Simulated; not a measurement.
Crystal: PbO (Litharge).

```
CELL_PARAMETERS angstrom
3.99000 0.00000 0.00000
0.00000 3.99000 0.00000
0.00000 0.00000 5.01000
ATOMIC_POSITIONS crystal
Pb 0.50000 0.00000 0.76000
Pb 0.00000 0.50000 0.24000
O 0.50000 0.50000 0.00000
O 0.00000 0.00000 0.00000
```

Program: an electronic-structure code. Alike in all runs: task band structure; potentials or basis built-in PAW; cell as given; smearing fermi-dirac 0.05 eV.

Task: Order these runs on this cell by their pressure, lowest first.
A. level RPBE; spin off; k mesh 7 × 7 × 6; cutoff (eV) 420; points for each segment of the path 14
B. level PBEsol; spin SOC, no magnetisation; k mesh 5 × 5 × 5; cutoff (eV) 420; points for each segment of the path 14
C. level r2SCAN0; spin off; k mesh 4 × 4 × 3; cutoff (eV) 500; points for each segment of the path 4
D. level r2SCAN50; spin off; k mesh 4 × 4 × 3; cutoff (eV) 500; points for each segment of the path 4

Result: D (-4.9 GPa), C (-2.7 GPa), B (-1.1 GPa), A (5.6 GPa).

Caveats: the PAW data sets come from PBE, with cores solved anew for the run's functional, which leaves a small shift of forces and pressure; the thresholds are loose for stress (some runs).

Runs at the PBE level aren't shown here.

Wall-clock times with 4 atoms in the input: RPBE band structure, 26 s; PBEsol band structure with spin-orbit coupling, 81 s; r2SCAN0 band structure, 11 min; r2SCAN50 band structure, 11 min. They ran on 2 threads of Intel Xeon at 2.5 GHz (Skylake/Cascade Lake). This isn't a like-for-like benchmark. The hosts were shared, so the times are rough. The program was a development build.
